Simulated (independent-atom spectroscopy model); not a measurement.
Microprobe k-ratios of BaGeP₂O₈

Material: BaGeP₂O₈, density 4.273 g/cm³ (from a cell in the Crystallography Open Database). Simulated microprobe data: single-scattering Monte Carlo (8000 tracks, Dirac elastic cross sections, Joy-Luo stopping), k-ratios against notional pure-element standards, absorption on the way out, no fluorescence or Coster-Kronig feeding. H to Be give no line. Absorption of lines under 1 keV comes from tables that are poor there, so their k-ratios are uncertain by tens of per cent; lines near an edge of the matrix are ill-defined too.

Beam 25 keV at normal incidence, take-off angle 40°.

```
 line  mass share (%)  k-ratio  k / mass fraction  escaping fraction  mean depth (nm)
Ba Lα            34.3    0.296               0.86               0.86              910
Ge Lα            18.2   0.0651               0.36               0.19             1000
 P Kα            15.5   0.0850               0.55               0.43             1000
 O Kα            32.0    0.138               0.43               0.15             1100
```

Run: 1.1 s of CPU time on 1 thread of Intel(R) Xeon(R) Processor @ 2.60GHz (shared host), peak memory 0.87 GiB. The time includes the standards where they had not yet been cached.
